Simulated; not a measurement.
# LiAl: distorted cells

The calculation used DFT PBEsol, scalar-relativistic, plane waves, PAW.

Settings: cutoff 420 eV, Γ-centred mesh 12×12×12 on the computed 4-atom cell, Gaussian smearing of 0.10 eV; no spin polarisation.

Reference cell:

```
CELL_PARAMETERS angstrom
0.00000 3.16339 3.16339
3.16339 0.00000 3.16339
3.16339 3.16339 0.00000
ATOMIC_POSITIONS crystal
Li 0.25000 0.25000 0.25000
Li 0.00000 0.00000 0.00000
Al 0.75000 0.75000 0.75000
Al 0.50000 0.50000 0.50000
```

Each variant moves atoms of this cell by the vectors given, if any (Å), and then applies a symmetric strain (tensor components, Cartesian axes). The reference cell isn't relaxed at this level. Energies are per atom at zero smearing, counted from the lowest variant. Pressure is positive in compression.

1. strain (xx yy zz yz xz xy, %) -3.62 -3.62 -3.62 0.00 0.00 0.00
2. strain (xx yy zz yz xz xy, %) -3.10 -3.10 -3.10 0.00 0.00 0.00
3. strain (xx yy zz yz xz xy, %) -0.86 -0.86 -0.86 0.00 0.00 0.00
4. strain (xx yy zz yz xz xy, %) 0.05 0.05 0.05 0.00 0.00 0.00
5. strain (xx yy zz yz xz xy, %) 1.40 1.40 1.40 0.00 0.00 0.00

```
variant  ΔE (meV/atom) P (GPa) space group
      1           30.1     6.58        Fd-3m
      2           21.6     5.43        Fd-3m
      3            1.2     1.17        Fd-3m
      4            0.0    -0.23        Fd-3m
      5            4.8    -2.05        Fd-3m
```

Cost: 5 timed runs behind this (PBEsol single point; inputs of 4 atoms) needed 1.8 to 2.6 s of wall time each (median 2.1 s), on one thread (processor not recorded). The program was a development build.
